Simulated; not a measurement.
MgSe: the effect of functional

The system is MgSe.

```xyz
2
Lattice="0.0000 3.0080 3.0080 3.0080 0.0000 3.0080 3.0080 3.0080 0.0000" Properties=species:S:1:pos:R:3 pbc="T T T"
Se    4.5120    4.5120    4.5120
Mg    0.0000    0.0000    0.0000
```

The cell comes from a database or a generator and needn't be the stable form of this composition.

The cell isn't the ideal one: volume scaled by 1.04.

Alike in all runs:

```yaml
Program: an electronic-structure code
Task: single point
Potentials_or_basis: built-in PAW
k_mesh: 8 × 8 × 8
Occupations: fermi-dirac, width 0.05 eV
Spin: no spin polarisation
```

Q: One run gave: gap on the mesh 3.17 eV; pressure -1.6 GPa. Which functional did it use?
A. r2SCAN
B. LDA
C. PBEsol

A: A.

```tsv
functional	cutoff	gap on the mesh (eV)	pressure (GPa)
LDA	420 eV (not typed: the program's choice for these potentials)	2.24	-3.2
PBEsol	420 eV (not typed: the program's choice for these potentials)	2.36	-1.7
r2SCAN	500 eV (not typed: the program's choice for these potentials)	3.17	-1.6
```

Caveats: the PAW data sets come from PBE, with cores solved anew for the run's functional, which leaves a small shift of forces and pressure.

Wall time of the runs with 2 atoms in the input: PBEsol single point, 1.2 s; LDA single point, 1.2 s; r2SCAN single point, 2.9 s. They ran on 2 threads of Intel Xeon at 2.7 GHz. This isn't a like-for-like benchmark. The hosts were shared with other jobs. The program was a development build.
